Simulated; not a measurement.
## LaAs: projected DOS by orbital

```
CELL_PARAMETERS angstrom
0.00000 3.09908 3.09908
3.09908 0.00000 3.09908
3.09908 3.09908 0.00000
ATOMIC_POSITIONS crystal
La 0.00000 0.00000 0.00000
As 0.50000 0.50000 0.50000
```

Atom numbers follow the list: La1, As2.

Structure from Materials Project entry mp-708 (possibly hypothetical), not relaxed further.

No spin–orbit coupling, which matters for the heavy atoms here.

Level of theory: DFT, PBEsol, all-electron LAPW, scalar-relativistic.

Sampling and basis: a Γ-centred 10×10×10 k mesh, Fermi–Dirac smearing of 0.05 eV, basis error target 1 meV/atom, no spin polarisation.

States per eV for one atom of each kind, in 0.4 eV bins named by their centres, from the Fermi level, projected on a minimal set of Löwdin-orthogonalised atomic shells; orbitals are real harmonics on the Cartesian axes, equal curves share a column, and empty bins are left out, as is all above 2.2 eV, near the top of the computed bands.

La1 4f:

```
# E all fz3 fxz2=fyz2 fz(x2-y2) fxyz fx(x2-3y2)=fy(3x2-y2)
-9.1 0.02 0.01 0.00 0.00 0.00 0.00
-8.7 0.01 0.00 0.00 0.00 0.00 0.00
-2.7 0.01 0.00 0.00 0.00 0.00 0.00
-2.3 0.02 0.00 0.00 0.00 0.00 0.00
-1.9 0.02 0.00 0.00 0.00 0.00 0.00
-1.5 0.04 0.01 0.01 0.01 0.00 0.01
-1.1 0.10 0.02 0.02 0.01 0.00 0.02
-0.7 0.13 0.03 0.02 0.01 0.00 0.02
-0.3 0.08 0.02 0.01 0.00 0.00 0.02
0.1 0.01 0.00 0.00 0.00 0.00 0.00
0.5 0.03 0.00 0.00 0.00 0.00 0.00
0.9 0.10 0.02 0.01 0.01 0.01 0.01
1.3 0.28 0.05 0.04 0.03 0.05 0.04
1.7 0.81 0.15 0.10 0.08 0.14 0.12
```

La1 5d:

```
# E all dz2=dx2-y2 dxz=dyz=dxy
-9.5 0.06 0.03 0.00
-9.1 0.48 0.24 0.00
-8.7 0.07 0.04 0.00
-3.1 0.03 0.00 0.01
-2.7 0.23 0.01 0.07
-2.3 0.43 0.06 0.10
-1.9 0.29 0.06 0.05
-1.5 1.09 0.42 0.09
-1.1 1.40 0.34 0.24
-0.7 0.59 0.11 0.13
-0.3 0.14 0.02 0.03
0.1 0.05 0.00 0.02
0.5 0.21 0.00 0.07
0.9 0.40 0.00 0.13
1.3 0.66 0.01 0.22
1.7 0.90 0.01 0.29
```

As2 4p:

```
# E all pz=px=py
-3.1 0.06 0.02
-2.7 0.47 0.16
-2.3 1.03 0.34
-1.9 0.83 0.28
-1.5 2.04 0.68
-1.1 2.99 1.00
-0.7 1.33 0.44
-0.3 0.50 0.17
0.1 0.03 0.01
0.5 0.05 0.02
0.9 0.09 0.03
1.3 0.11 0.04
1.7 0.12 0.04
```

La1 6s:

```
# E all
-9.9 0.01
-9.5 0.12
-9.1 0.22
-8.7 0.03
-3.1 0.02
-2.7 0.12
-2.3 0.23
-1.9 0.14
-1.5 0.05
-1.1 0.01
-0.7 0.01
1.3 0.01
1.7 0.03
```

As2 4s:

```
# E all
-9.9 0.01
-9.5 0.41
-9.1 2.52
-8.7 0.79
-2.7 0.01
-2.3 0.02
-1.9 0.01
-1.5 0.02
-1.1 0.02
-0.7 0.01
1.7 0.01
```

Timing: the run behind this (2 atoms in its input) needed 11 s of wall time on one thread (processor not recorded). The program was a development build.
